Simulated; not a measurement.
# MnPt (P4/mmm): further runs

One crystal, MnPt, is run at these levels: PBE, PBEsol; tasks: elastic constants.

Everything below comes from runs of the program. Logs are shortened: lines on timing, memory, paths and dates and some standing lists are left out, and cuts for length are marked.

### Step 1. Starting point

Symmetry: P4/mmm, No. 123, tetragonal system. The conventional cell has a = 2.830 Å, b = 2.830 Å, c = 3.660 Å, α = 90.00°, β = 90.00°, γ = 90.00°. Around Pt (site symmetry 4/mmm) lie 8 Mn at 2.71 Å and 4 Pt at 2.83 Å. Around Mn (site symmetry 4/mmm) lie 8 Pt at 2.71 Å and 4 Mn at 2.83 Å.

### Step 2. Elastic constants, PBE, collinear spin, ferromagnetic start

input.yaml

```yaml
crystal:
  lattice:
    - [2.83, 0.0, 0.0]
    - [0.0, 2.83, 0.0]
    - [0.0, 0.0, 3.66]
  atoms:
    - { symbol: Pt, position: [0.5, 0.5, 0.5] }
    - { symbol: Mn, position: [0.0, 0.0, 0.0], spin: 4.0 }
hamiltonian:
  xc: pbe
  pseudopotentials: { kind: paw }
magnetization:
  spin_polarized: true
kpoints:
  mp_grid: { grid: [7, 7, 5] }
scf:
  occupations: { method: fermi_dirac, width: 0.05 }
output:
  forces: true
  stress: true
elastic:
  mode: clamped_ion
  stencil: two_point
```

Potentials or basis: built-in PAW.

On the command line:

```sh
$ dft run input.yaml --threads 2 --pin off --max-ram 5632MiB --backend cpu --events-out ev --progress --plain --runs-dir out
```

What it wrote:

```text
Warning: RAYON_NUM_THREADS=2 ignored (pool sized by the plan → 2); use --threads N
Engine: dft, x86_64-unknown-linux-gnu
Pseudopotentials: kind: paw
Pseudopotential: Pt, paw, valence charge 18, recommended cutoff 420 eV (normal), Pt.paw
Pseudopotential: Mn, paw, valence charge 15, recommended cutoff 420 eV (normal), Mn.paw
Functional definition: PBE
  parameter kappa = 0.804
  parameter beta = 0.06672455060314922
  exchange = pbe_x(kappa = kappa, mu = beta*pi^2/3)
  correlation = pbe_c(beta = beta)
Crystal: 2 atoms, lattice volume = 29.313 Å³
Basis set: ecut = 420 eV, 545 PW (Γ), exchange–correlation on 40×40×50 points (8 copies of the dense FFT grid, shifted against one another)
Bands: 23, of which v1, the nominal top of the filled ones, is band 17 counted from 1 (16 counted from 0)
Symmetry: 16 space group operations
Space group: P4/mmm (ITA 123), of the structure as read, at distance tolerance 3.1e-5 Å
Magnetic group: BNS 123.339 (UNI 999), of the structure as read, at distance tolerance 3.1e-5 Å
k-points: 30 of 245
Non-local potential: Pt, projectors of the file, l = 0: 3, l = 1: 2, l = 2: 2, l = 3: 1
Non-local potential: Mn, projectors of the file, l = 0: 3, l = 1: 2, l = 2: 3, l = 3: 1
PAW form: soft (Blöchl's): semilocal exchange-correlation on the pseudo side does not see the compensation charge
PAW one-centre angular grid: Pt, 590 points (default); XC on 64 Gauss nodes
PAW one-centre angular grid: Mn, 590 points (default); XC on 64 Gauss nodes
Initial density: superposition of atomic densities (chi_scale 0.1, normalization cell)
Starting moments: Σ|m| = 4 μB on 1 of 2 sites
Initial wavefunctions: pseudopotential atomic-orbital guess
Functional: x = pbe(κ = 0.804, μ = 0.2195149727645171), c = pbe(β = 0.06672455060314922)
SCF 1 converged in 12 iterations: F = -16422.461606 eV  dr2 = 4.58e-8
a single point of the input's cell can leave the moments in the input for a lower state (scf.lower_state_search): this run first made a single point of its cell. This run's own SCFs start from the density of the state that the single point found, with the moments in the input. The single point stayed on the moments in the input.
Initial density: read from a saved state, or passed on in memory by an earlier SCF of this step, an earlier step, the calling program or the single point that the run made first
Stability of the state it starts from, as read at its close in the collinear treatment: not read negative (Ritz values of 1 − χ₀K, real part plus size of imaginary part, from 0.72 to 1.1, by its mixing steps under the symmetry group of the SCF that read it); its run was given moments
Starting moments: Σ|m| = 4 μB on 1 of 2 sites; this step starts from the density that it was given
iter 1 solved again at ethr=8.56e-9 eV; its pass at ethr=3.10e-3 eV (dr2=2.82e-6 eV) is discarded
SCF iter   1: F=—  HF=-16422.461606 eV  |F-HF|=—  |Δ(HF+E_count)|=         —  Δρ=4.66e-6 (↑4.66e-6 ↓1.45e-6)  dr2=4.37e-9  dr2_m=1.97e-9  M=4.119 μB ∫|m|=4.222 μB  β_m=0.65  ethr=8.56e-9  ⟨swp⟩=3.1  Hψ=9413  notcnv=0
preconditioner: auto → none  [metal: Δε(μ)=0.019 eV  Ē_g=9.241 eV  σ=0.050 eV  W_gap=0.10  n_scr=2 (ndim 8)  ℏωp=28.3 eV  f_vac=0.000  D(μ)=1.62/eV (n_scr^D=18)]
SCF iter   2: F=—  HF=-16422.461606 eV  |F-HF|=—  |Δ(HF+E_count)|=  1.86e-10  Δρ=2.90e-6 (↑2.90e-6 ↓9.63e-7)  dr2=2.79e-9  dr2_m=4.05e-10  M=4.119 μB ∫|m|=4.222 μB  β_m=0.35  ethr=1.33e-11  ⟨swp⟩=2.0  Hψ=2379  notcnv=0
SCF iter   3: F=—  HF=-16422.461606 eV  |F-HF|=—  |Δ(HF+E_count)|=   1.30e-9  Δρ=9.52e-7 (↑9.52e-7 ↓7.38e-7)  dr2=1.29e-10  dr2_m=1.57e-10  M=4.119 μB ∫|m|=4.222 μB  β_m=0.59  ethr=8.46e-12  ⟨swp⟩=2.1  Hψ=2087  notcnv=0
SCF iter   4: F=—  HF=-16422.461606 eV  |F-HF|=—  |Δ(HF+E_count)|=  5.35e-10  Δρ=2.17e-7 (↑2.17e-7 ↓1.85e-7)  dr2=1.71e-11  dr2_m=5.77e-12  M=4.119 μB ∫|m|=4.222 μB  β_m=0.54  ethr=3.90e-13 (applied; sched 1.00e-12)  ⟨swp⟩=2.0  Hψ=2310  notcnv=0
SCF iter   5: F=—  HF=-16422.461606 eV  |F-HF|=—  |Δ(HF+E_count)|=  1.09e-11  Δρ=1.03e-7 (↑1.03e-7 ↓9.13e-8)  dr2=1.48e-12  dr2_m=2.03e-12  M=4.119 μB ∫|m|=4.222 μB  β_m=0.65  ethr=5.19e-14 (applied; sched 1.00e-12)  ⟨swp⟩=2.0  Hψ=1900  notcnv=0
SCF iter   6: F=—  HF=-16422.461606 eV  |F-HF|=—  |Δ(HF+E_count)|=  2.18e-11  Δρ=7.30e-8 (↑5.18e-8 ↓7.30e-8)  dr2=9.31e-13  dr2_m=9.07e-13  M=4.119 μB ∫|m|=4.222 μB  β_m=0.82  ethr=4.47e-15 (applied; sched 1.00e-12)  ⟨swp⟩=2.2  Hψ=2186  notcnv=0
SCF iter   7: F=—  HF=-16422.461606 eV  |F-HF|=—  |Δ(HF+E_count)|=  7.28e-12  Δρ=5.76e-8 (↑5.76e-8 ↓5.18e-8)  dr2=8.97e-13  dr2_m=4.75e-13  M=4.119 μB ∫|m|=4.222 μB  β_m=0.76  ethr=2.82e-15 (applied; sched 1.00e-12)  ⟨swp⟩=2.4  Hψ=2237  notcnv=0
SCF iter   8: F=—  HF=-16422.461606 eV  |F-HF|=—  |Δ(HF+E_count)|=    0.00e0  Δρ=2.84e-8 (↑2.59e-8 ↓2.84e-8)  dr2=2.02e-13  dr2_m=1.32e-13  M=4.119 μB ∫|m|=4.222 μB  β_m=0.88  ethr=2.72e-15 (applied; sched 1.00e-12)  ⟨swp⟩=1.7  Hψ=1655  notcnv=0
SCF iter   9: F=—  HF=-16422.461606 eV  |F-HF|=—  |Δ(HF+E_count)|=    0.00e0  Δρ=9.66e-9 (↑9.02e-9 ↓9.66e-9)  dr2=1.86e-14  dr2_m=1.67e-14  M=4.119 μB ∫|m|=4.222 μB  β_m=0.94  ethr=6.12e-16 (applied; sched 1.00e-12)  ⟨swp⟩=2.0  Hψ=1893  notcnv=0
SCF iter  10: F=-16422.461606 eV  HF=-16422.461606 eV  |F-HF|=3.64e-12  |Δ(HF+E_count)|=    0.00e0  Δρ=1.50e-9 (↑1.50e-9 ↓1.28e-9)  dr2=1.63e-15  dr2_m=1.02e-16  M=4.119 μB ∫|m|=4.222 μB  ethr=1.00e-12  ⟨swp⟩=2.0  Hψ=4020  notcnv=0
SCF 2 converged in 10 iterations: F = -16422.461606 eV  dr2 = 1.63e-15
Crystal: 2 atoms, lattice volume = 29.254 Å³
[... 105 lines left out ...]
SCF iter   7: F=—  HF=-16422.461586 eV  |F-HF|=—  |Δ(HF+E_count)|=   7.63e-9  Δρ=2.89e-8 (↑2.89e-8 ↓2.79e-8)  dr2=3.85e-13  dr2_m=6.01e-14  M=4.119 μB ∫|m|=4.222 μB  β_m=0.82  ethr=3.75e-15 (applied; sched 1.00e-12)  ⟨swp⟩=2.5  Hψ=3749  notcnv=0  defer=120
SCF iter   8: F=-16422.461586 eV  HF=-16422.461586 eV  |F-HF|=0.00e0  |Δ(HF+E_count)|=  3.64e-12  Δρ=7.42e-9 (↑6.68e-9 ↓7.42e-9)  dr2=2.43e-14  dr2_m=4.75e-15  M=4.119 μB ∫|m|=4.222 μB  ethr=1.00e-12  ⟨swp⟩=2.6  Hψ=6918  notcnv=0
SCF 10 converged in 8 iterations: F = -16422.461586 eV  dr2 = 2.43e-14
SCF converged after 10 iterations
Magnetization: 4.1186 μB (18.5593 up, 14.4407 down)
Absolute magnetization: 4.2228 μB (∫|ρ↑−ρ↓|, with the PAW one-centre terms)
Spin contamination: 0.0976 ħ² per cell (⟨S²⟩ above its minimum at these occupations)
Per-site moments (μB) at R_I (Å): [(0.34645118042188594, 1.1185787683205417), (3.7022930216129804, 1.1185787683205417)]
Free energy (F): -16422.461606 eV
Harris-Foulkes:  -16422.461606 eV  (|F-HF|=3.64e-12)
Internal energy: -16422.448364 eV  (E = F + TS)
E sigma→0 (E₀):  -16422.454985 eV
Entropy (-TS):   -0.013242 eV (-6.621 meV/atom)
Fermi energy:    19.339117 eV
--- Per-component energies (eV) ---
  E_band       = -370.289975
  E_kinetic    = 939.560227
  E_local      = -3342.655796  (includes V_loc(G=0)·N_el)
  E_nonlocal   = 446.498639
  E_hartree    = 1313.041529
  E_xc         = -375.012123
  E_vxc        = -447.700290  (∫ρ·V_xc dr)
  E_paw        = -10757.335279  (= ΣΔE_a)
  E_vpaw       = -592.075995  (= ΣTr[D̂ρ^β])
  E_aug_tail   = 0.000181  (compensation charges beyond the density's cutoff)
  E_ewald      = -4646.545741
  E_smearing   = -0.013242  (= −TS)
  E_closure    = 0.000000  (closes the sum)
  Σ components = -16422.461606   (vs F -16422.461606, Δ=0.00e0)
--- Forces (eV/Å), atoms counted from 1 ---
  atom   1  Pt     0.00000000    -0.00000000     0.00000000
  atom   2  Mn    -0.00000000     0.00000000     0.00000000
  max |Σ_I F_I| component: 4.28e-29 eV/Å
--- Stress (GPa, compression-positive) ---
        6.134771       0.000000       0.000000
        0.000000       6.134771       0.000000
        0.000000       0.000000      -0.311811
  P = ⅓ Tr σ = 3.9859 GPa (39.859 kbar)
--- Band table (eV; the first three rows and the last of 60) ---
  k-point 0 ↑: bands = ["-79.0637", "-61.5929", "-33.3064", "-33.2237", "-33.2237", "-30.3163", "-30.2832", "-30.2832", "10.1273", "13.3864", "13.5633", "16.1482", "16.1482", "16.8042", "17.4604", "18.0651", "19.0083", "19.3279", "19.3279", "22.3304", "29.6968", "29.8775", "29.8775"]
  k-point 1 ↑: bands = ["-79.0636", "-61.5929", "-33.3061", "-33.2228", "-33.2228", "-30.3223", "-30.2842", "-30.2842", "10.6457", "13.5972", "13.7456", "16.3343", "16.3343", "16.5312", "17.5907", "17.8580", "18.8375", "18.8375", "18.8539", "20.2670", "30.9625", "30.9625", "32.3302"]
  k-point 2 ↑: bands = ["-79.0635", "-61.5929", "-33.3054", "-33.2212", "-33.2212", "-30.3319", "-30.2859", "-30.2859", "11.8699", "13.8897", "14.1408", "15.9927", "16.8742", "16.8742", "17.3359", "17.7500", "17.8673", "17.8673", "17.9251", "18.4806", "33.5871", "33.5871", "34.3602"]
  k-point 29 ↓: bands = ["-78.8221", "-57.5252", "-33.1165", "-33.1158", "-33.0054", "-26.4027", "-26.4024", "-26.3575", "14.1775", "14.9577", "15.0596", "16.9161", "18.2818", "18.4502", "18.9652", "20.1462", "21.5667", "22.3448", "24.8569", "26.7397", "26.8253", "28.3411", "29.0872"]
--- Elastic constants: 4 strain directions × 2 members + reference (group order 16) ---
  dense FFT box of the reference and of every strained cell: 20×20×25
  strains applied: 11, 33, 23, 12; error gains: componentwise 1.00 (the most a stress slope's error grows in a printed constant), spectral 1.41 (1 for all six strains in a standard setting)
  C = ∂σ_k/∂η_j (tension-positive GPa; Voigt order 11 22 33 23 13 12):
       267.212     62.293    165.663      0.000      0.000     -0.000
        62.293    267.212    165.663      0.000      0.000     -0.000
       159.250    159.250    251.685      0.000      0.000     -0.000
         0.000      0.000      0.000     97.819      0.000      0.000
         0.000      0.000      0.000      0.000     97.819      0.000
        -0.000     -0.000      0.000      0.000      0.000     40.966
  reference stress σ⁰ (GPa):     -6.135     -6.135      0.312     -0.000     -0.000     -0.000
  C* (energy form; C + prestress term) asymmetry max|C*_kj − C*_jk| = 3.339e-2 GPa — a small one proves nothing (zero by symmetry where the batch's group is 432, −43m or m−3m); a large one is finite-difference/SCF noise where every solve meets its electron count
  moduli (Voigt/Reuss/Hill, GPa): K = 173.39/164.69/169.04   G = 73.91/56.10/65.01   E = 172.86   ν = 0.330
  mechanically stable: yes (min eigenvalue of sym C = 40.97 GPa)
  strain η (Voigt 11):  stress-route row diagonal C_11 = 267.21 GPa, energy-path curvature d²(F+E_count+ΔE)/dδ²/Ω₀ = 266.35 GPa
         δ    σ_11 (GPa)             F (eV)   n_scf  n_hpsi   n_pw
    -2.000e-3      -6.6746      -16422.4592500      11   52867    580
     2.000e-3      -5.6058      -16422.4637575      10   47025    581
  strain η (Voigt 33):  stress-route row diagonal C_33 = 251.69 GPa, energy-path curvature d²(F+E_count+ΔE)/dδ²/Ω₀ = 251.63 GPa
         δ    σ_33 (GPa)             F (eV)   n_scf  n_hpsi   n_pw
    -2.000e-3      -0.1950      -16422.4616314      12   33087    580
     2.000e-3       0.8118      -16422.4614100       9   23806    581
  strain η (Voigt 23):  stress-route row diagonal C_44 = 97.82 GPa, energy-path curvature d²(F+E_count+ΔE)/dδ²/Ω₀ = 98.92 GPa
         δ    σ_23 (GPa)             F (eV)   n_scf  n_hpsi   n_pw
    -2.000e-3      -0.1956      -16422.4615699       9   58552    580
     2.000e-3       0.1956      -16422.4615699       7   51449    580
  strain η (Voigt 12):  stress-route row diagonal C_66 = 40.97 GPa, energy-path curvature d²(F+E_count+ΔE)/dδ²/Ω₀ = 43.73 GPa
         δ    σ_12 (GPa)             F (eV)   n_scf  n_hpsi   n_pw
    -2.000e-3      -0.0819      -16422.4615855       9   41640    580
     2.000e-3       0.0819      -16422.4615855       8   36017    580
```

Run time: 7.2 s. Hardware: 2 threads of AMD EPYC 9R45 (Zen 5), shared host; peak memory 0.45 GiB.

Results:

- Free energy: -16422.4616 eV
- Pressure: 4.0 GPa
- Band gap on the k mesh: none (metal or under the smearing width)
- Net moment: 4.12 μB per cell
- Absolute moment: 4.22 μB per cell
- Site moments: Pt +0.35; Mn +3.70 μB
- Voigt bulk modulus: 173 GPa

Stress tensor (GPa, compression positive):
```
 6.13  0.00  0.00
 0.00  6.13  0.00
 0.00  0.00 -0.31
```

Elastic tensor in Voigt notation (GPa, ions clamped, in the Cartesian axes of the cell as first typed):
```
267  62 166   0   0   0
 62 267 166   0   0   0
159 159 252   0   0   0
  0   0   0  98   0   0
  0   0   0   0  98   0
  0   0   0   0   0  41
```

Caveat: the cell is more than 3 GPa from zero pressure, which shifts response properties; elastic constants of metals need much finer meshes, so these are rough.

### Step 3. Elastic constants, PBEsol, collinear spin, ferromagnetic start

Changes to input.yaml since step 2:

```diff
@@ -9,3 +9,3 @@
 hamiltonian:
-  xc: pbe
+  xc: pbesol
   pseudopotentials: { kind: paw }
@@ -21,3 +21,3 @@
 elastic:
-  mode: clamped_ion
+  mode: relaxed_ion
   stencil: two_point
```

Potentials or basis: built-in PAW.

On the command line:

```sh
$ dft run input.yaml --threads 2 --pin off --max-ram 5632MiB --backend cpu --events-out ev --progress --plain --runs-dir out
```

It took 7.5 s on 2 threads of AMD EPYC 9R45 (Zen 5), shared host; peak memory 0.45 GiB.

It converged, with:

| Item | Value |
| --- | --- |
| Free energy | -16252.9996 eV |
| Pressure | -4.4 GPa |
| Band gap on the k mesh | none (metal or under the smearing width) |
| Net moment | 4.11 μB per cell |
| Absolute moment | 4.19 μB per cell |
| Site moments | Pt +0.34; Mn +3.68 μB |
| Voigt bulk modulus | 160 GPa |

Stress tensor (GPa, compression positive):
```
-2.43  0.00  0.00
 0.00 -2.43  0.00
 0.00  0.00 -8.42
```

Levels at points of the mesh, in eV from the Fermi level:
Spin up:
| k point | band 16 | band 17 | band 18 | band 19 | band 20 | band 21 | band 22 | band 23 |
| --- | --- | --- | --- | --- | --- | --- | --- | --- |
| (0.00, 0.00, 0.00) | -1.24 | -0.31 | 0.00 | 0.00 | 2.91 | 10.33 | 10.46 | 10.46 |
Spin down:
| k point | band 10 | band 11 | band 12 | band 13 | band 14 | band 15 | band 16 | band 17 | band 18 | band 19 |
| --- | --- | --- | --- | --- | --- | --- | --- | --- | --- | --- |
| (0.00, 0.00, 0.00) | -5.27 | -5.24 | -2.24 | -2.24 | -0.96 | 0.54 | 1.70 | 2.58 | 2.68 | 2.68 |

Elastic tensor in Voigt notation (GPa, in the Cartesian axes of the cell as first typed):
```
249  57 152   0   0   0
 57 249 152   0   0   0
146 146 233   0   0   0
  0   0   0  92   0   0
  0   0   0   0  92   0
  0   0   0   0   0  33
```

Caveat: the cell is more than 3 GPa from zero pressure, which shifts response properties; elastic constants of metals need much finer meshes, so these are rough; the PAW data sets come from PBE, with cores solved anew for the run's functional, which leaves a small shift of forces and pressure. Spin-orbit coupling is left out, which matters for the levels of Pt.
